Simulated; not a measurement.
Runs of the program on CdTe. It takes space group F-43m (No. 216, cubic). Conventional cell: a = 6.410 Å, b = 6.410 Å, c = 6.410 Å, α = 90.00°, β = 90.00°, γ = 90.00°. Around Te (site symmetry -43m) lie 4 Cd at 2.78 Å. Cd (site symmetry -43m) is surrounded by 4 Te at 2.78 Å.

```csv
task,level,potentials or basis,spin,cell,k mesh,cutoff (eV),smearing,driver,eos,points for each segment of the path,gap on the mesh (eV),pressure (GPa)
electron localisation function,LDA,built-in PAW,"non-collinear, ferromagnetic start, SOC","atoms moved at random, drawn with an rms of 0.15 Å",6 × 6 × 6,420,gaussian 0.1 eV,chain,-,-,0.28,0.6
band structure,r2SCAN,built-in PAW polarizable,off,as given,7 × 7 × 7,500,fixed,-,-,14,1.39,3.2
ladder of functionals,PBEsol+D3(BJ)+ATM,PseudoDojo PBEsol stringent,"SOC, no magnetisation",as given,7 × 7 × 7,1633,methfessel-paxton 0.15 eV,chain,-,-,(a),0.3
band structure,r2SCAN,built-in PAW polarizable,off,as given,7 × 7 × 7,500,fixed,chain,-,14,1.39,3.2
```

Task: Fill in the values left out.

Result: (a) 0.48.

Caveats: spin-orbit coupling is left out, which moves the levels of the heavy elements (some runs); the starting moments weren't kept (some runs); the thresholds are loose for stress (some runs); the PAW data sets come from PBE, with cores solved anew for the run's functional, which leaves a small shift of forces and pressure (some runs); odd divisions of the mesh miss points on the zone boundary, where band edges often lie, so the gap on the mesh can be too wide (some runs); the PAW data sets were made with another functional, which shifts forces and pressure a little (some runs).

A k mesh can miss the band edges, and rows without SOC leave out spin-orbit coupling on Cd, Te.

The runs don't all hold the same shells in valence.

Runs at the PBE level aren't shown here.

Time and hardware: 4 timed runs behind this (inputs of 2 atoms) needed 7.8 s to 1.8 min of wall time each, on 2 threads of AMD EPYC 9R14 (Zen 4). The hosts were shared, and the program was a development build.
